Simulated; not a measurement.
The system is TiZn3.

```
Zn Ti
1.0
     3.88083    0.00000    0.00000
     0.00000    3.88083    0.00000
     0.00000    0.00000    3.88083
Zn Ti
3 1
Direct
  0.50000 0.00000 0.50000
  0.50000 0.50000 0.00000
  0.00000 0.50000 0.50000
  0.00000 0.00000 0.00000
```

The cell comes from a database or a generator and needn't be the stable form of this composition.

Base run:

- Program: an electronic-structure code
- Functional: PBE
- Potentials or basis: built-in PAW
- Cutoff: 420 eV (not typed: the program's choice for these potentials)
- k mesh: 5 × 5 × 5
- Occupations: fermi-dirac, width 0.05 eV
- Spin: no spin polarisation
- Hubbard terms: Ti d U = 2 eV

Its results: band gap on the k mesh none (metal or under the smearing width); pressure 4.3 GPa.

Problem. After a change of settings the same cell gave: band gap on the k mesh none (metal or under the smearing width); pressure 8.8 GPa. Which change was it?
A. hubbard terms from Ti d U = 2 eV to none; hubbard projectors from ortho-atomic (the default) to none
B. hubbard terms from Ti d U = 2 eV to Ti d U = 8 eV
C. hubbard terms from Ti d U = 2 eV to Ti d U = 6 eV

Solution. C.

Caveats: U without spin polarisation on a metal has little footing; the U is typed as a test and isn't derived for this compound.

Wall times with 4 atoms in the input: PBE single point, 0.66 s; PBE+U single point (6 runs), 1.2 to 5.4 s each. They ran on 2 threads of Arm Neoverse V2. The times give a sense of scale, and aren't a controlled comparison. The hosts were shared, and the program was a development build.
